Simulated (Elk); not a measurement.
**NbH2: Fourier components of the all-electron density**

```xyz
3
Lattice="0.0000 2.2846 2.2846 2.2846 0.0000 2.2846 2.2846 2.2846 0.0000" Properties=species:S:1:pos:R:3 pbc="T T T"
Nb    0.0000    0.0000    0.0000
H     1.1423    1.1423    1.1423
H     3.4268    3.4268    3.4268
```

Atoms are numbered in the order listed.

The cell is the one relaxed in the Materials Project (mp-24154), not relaxed further here; entries there can be hypothetical.

Spin polarisation is left out, and whether a magnetic state lies lower isn't shown here.

Level of theory: Elk 11.2.3 with local patches, DFT, PBE, all-electron APW+lo, Dirac cores, scalar-relativistic bands.

Settings: a Γ-centred 12×12×12 k mesh, Fermi–Dirac smearing of 0.0272 eV, R·Kmax = 8 on the mean sphere radius, lmax = 10, no spin polarisation; no run of a second program bears this one out, and levels, gaps and moments can depend on Elk's basis and start.

|F| is in electrons for the cell listed above (3 atoms), for atoms at rest (no thermal factor, no anomalous dispersion); h k l refer to that cell's reciprocal vectors, one member of each set of equal d and |F|.

(1) List the first reflections with d and |F|.

(2) What is F(000)?

Results:

(1) 
```json
{"h k l": "1 0 0", "count": "8", "d (Å)": "2.6380", "sin θ/λ (1/Å)": "0.190", "F modulus (e)": "32.59"}
{"h k l": "0 1 1", "count": "6", "d (Å)": "2.2846", "sin θ/λ (1/Å)": "0.219", "F modulus (e)": "30.11"}
{"h k l": "1 -1 0", "count": "12", "d (Å)": "1.6154", "sin θ/λ (1/Å)": "0.310", "F modulus (e)": "27.97"}
{"h k l": "1 -1 1", "count": "24", "d (Å)": "1.3776", "sin θ/λ (1/Å)": "0.363", "F modulus (e)": "25.40"}
{"h k l": "0 0 2", "count": "8", "d (Å)": "1.3190", "sin θ/λ (1/Å)": "0.379", "F modulus (e)": "24.47"}
{"h k l": "2 2 0", "count": "6", "d (Å)": "1.1423", "sin θ/λ (1/Å)": "0.438", "F modulus (e)": "23.31"}
{"h k l": "2 -1 0", "count": "24", "d (Å)": "1.0482", "sin θ/λ (1/Å)": "0.477", "F modulus (e)": "21.95"}
{"h k l": "1 2 -1", "count": "24", "d (Å)": "1.0217", "sin θ/λ (1/Å)": "0.489", "F modulus (e)": "21.45"}
{"h k l": "3 1 0", "count": "24", "d (Å)": "0.9327", "sin θ/λ (1/Å)": "0.536", "F modulus (e)": "20.65"}
{"h k l": "1 -2 -2", "count": "24", "d (Å)": "0.8793", "sin θ/λ (1/Å)": "0.569", "F modulus (e)": "19.81"}
{"h k l": "3 3 3", "count": "8", "d (Å)": "0.8793", "sin θ/λ (1/Å)": "0.569", "F modulus (e)": "19.77"}
{"h k l": "2 0 -2", "count": "12", "d (Å)": "0.8077", "sin θ/λ (1/Å)": "0.619", "F modulus (e)": "18.85"}
{"h k l": "1 -2 2", "count": "48", "d (Å)": "0.7723", "sin θ/λ (1/Å)": "0.647", "F modulus (e)": "18.21"}
{"h k l": "1 1 4", "count": "24", "d (Å)": "0.7615", "sin θ/λ (1/Å)": "0.657", "F modulus (e)": "17.95"}
{"h k l": "0 3 3", "count": "6", "d (Å)": "0.7615", "sin θ/λ (1/Å)": "0.657", "F modulus (e)": "17.98"}
{"h k l": "3 2 -1", "count": "24", "d (Å)": "0.7224", "sin θ/λ (1/Å)": "0.692", "F modulus (e)": "17.46"}
{"h k l": "4 3 4", "count": "24", "d (Å)": "0.6968", "sin θ/λ (1/Å)": "0.718", "F modulus (e)": "16.92"}
{"h k l": "2 -2 -2", "count": "24", "d (Å)": "0.6888", "sin θ/λ (1/Å)": "0.726", "F modulus (e)": "16.72"}
{"h k l": "0 0 4", "count": "8", "d (Å)": "0.6595", "sin θ/λ (1/Å)": "0.758", "F modulus (e)": "16.26"}
{"h k l": "0 3 4", "count": "24", "d (Å)": "0.6398", "sin θ/λ (1/Å)": "0.781", "F modulus (e)": "15.83"}
{"h k l": "5 3 3", "count": "24", "d (Å)": "0.6398", "sin θ/λ (1/Å)": "0.781", "F modulus (e)": "15.82"}
{"h k l": "2 -3 -1", "count": "24", "d (Å)": "0.6336", "sin θ/λ (1/Å)": "0.789", "F modulus (e)": "15.65"}
{"h k l": "1 2 5", "count": "48", "d (Å)": "0.6106", "sin θ/λ (1/Å)": "0.819", "F modulus (e)": "15.23"}
{"h k l": "2 -3 -2", "count": "48", "d (Å)": "0.5948", "sin θ/λ (1/Å)": "0.841", "F modulus (e)": "14.84"}
{"h k l": "0 1 -4", "count": "24", "d (Å)": "0.5948", "sin θ/λ (1/Å)": "0.841", "F modulus (e)": "14.84"}
{"h k l": "4 0 4", "count": "6", "d (Å)": "0.5711", "sin θ/λ (1/Å)": "0.875", "F modulus (e)": "14.32"}
```

(2) The number of electrons in the cell, 43.

The Elk run behind this (3 atoms in its input) took 88 s (wall time) on one thread (processor not recorded).
